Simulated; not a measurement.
La2O3:

```
CELL_PARAMETERS angstrom
3.93078 0.00000 0.00000
-1.96539 3.40415 0.00000
0.00000 0.00000 6.11195
ATOMIC_POSITIONS crystal
La 0.33333 0.66667 0.24624
La 0.66667 0.33333 0.75376
O 0.00000 0.00000 0.00000
O 0.33333 0.66667 0.64589
O 0.66667 0.33333 0.35411
```

The cell is a database's computed one.

Program: an electronic-structure code. Alike in all runs: potentials or basis all-electron LAPW, scalar-relativistic; no spin polarisation; cell as given.

Question: Order these runs on this cell by their band gap on the k mesh, lowest first.
A. level r2SCAN; k mesh 8 × 8 × 5; cutoff (eV) 259; smearing fermi-dirac 0.05 eV; basis error allowed 0.002 eV/atom
B. level PBEsol; k mesh 8 × 8 × 5; cutoff (eV) 282; smearing fermi-dirac 0.05 eV; basis error allowed 0.001 eV/atom
C. level PBE; k mesh 5 × 5 × 3; cutoff (eV) 259; smearing fermi-dirac 0.04 eV; basis error allowed 0.002 eV/atom

Answer: B (3.81 eV), C (4.02 eV), A (4.30 eV).

Caveats: spin-orbit coupling is left out, which moves the levels of the heavy elements; an odd mesh through Γ misses points on the zone boundary, where band edges often lie (some runs).

Not every run made on this cell is shown here.

Wall times with 5 atoms in the input: PBE single point, 4.3 s on 4 threads of AMD EPYC 7R13 (Zen 3); PBEsol single point, 8 s on 4 threads of Intel Xeon 6975P-C (Granite Rapids); r2SCAN band structure, 24 s on 4 threads of AMD EPYC 7R43 (Zen 3). This isn't a like-for-like benchmark. The hosts were shared, so the times are rough. The program was a development build.
